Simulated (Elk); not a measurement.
## Deep levels in PrTe

```xyz
2
Lattice="0.0000 3.1586 3.1586 3.1586 0.0000 3.1586 3.1586 3.1586 0.0000" Properties=species:S:1:pos:R:3 pbc="T T T"
Pr    0.0000    0.0000    0.0000
Te    3.1586    3.1586    3.1586
```

Atom numbers follow the list: Pr1, Te2.

The geometry is COD entry 1538170, unchecked; take it as a test cell.

Semilocal functionals without a Hubbard term describe localised f shells poorly; where the shell is localised, the real material differs.

Runs of this kind can end on a higher state of the open shell or of the magnetic order, so this needn't be the ground state of the method.

Theory: DFT, PBE, all-electron APW+lo, Dirac cores, scalar-relativistic bands (Elk 11.2.3 with local patches).

Settings: a Γ-centred 9×9×9 k mesh, Fermi–Dirac smearing of 0.0816 eV, R·Kmax = 8 on the mean sphere radius, lmax = 10, spin-polarised from start moments Pr1 up, ending with a cell moment of 2.58 μB; no run of a second program bears this one out, and levels, gaps and moments can depend on Elk's basis and start.

Levels are Kohn–Sham eigenvalues in eV below the Fermi level. Cores are solved by the Dirac equation on point nuclei, without Breit or QED terms; the bands are scalar-relativistic. These are initial-state values: measured binding energies are usually larger (except deep s levels of the heaviest atoms), while splittings and shifts carry over better.

Te2 (sphere radius 2.60 bohr, 50.14 e inside): 1s 31602.7, 2s 4841.0, 2p1/2 4535.2, 2p3/2 4260.7, 3s 959.91, 3p1/2 834.22, 3p3/2 783.06, 3d3/2 561.45, 3d5/2 550.76, 4s 159.87, 4p1/2 116.69, 4p3/2 106.98

Task: List the core levels of Pr1.

Result: 1s 41778.5, 2s 6717.1, 2p1/2 6347.9, 2p3/2 5865.7, 3s 1448.72, 3p1/2 1291.77, 3p3/2 1196.24, 3d3/2 922.55, 3d5/2 901.96, 4s 287.04, 4p1/2 228.27, 4p3/2 207.63, 4d3/2 111.12, 4d5/2 107.48.

Task: What are the spin–orbit splittings of the core shells of Pr1?

Result: 2p 482.2 eV, 3p 95.5 eV, 3d 20.6 eV, 4p 20.6 eV, 4d 3.6 eV.

Timing: the Elk run behind this (2 atoms in its input) took 2.8 min of wall time on one thread (processor not recorded).
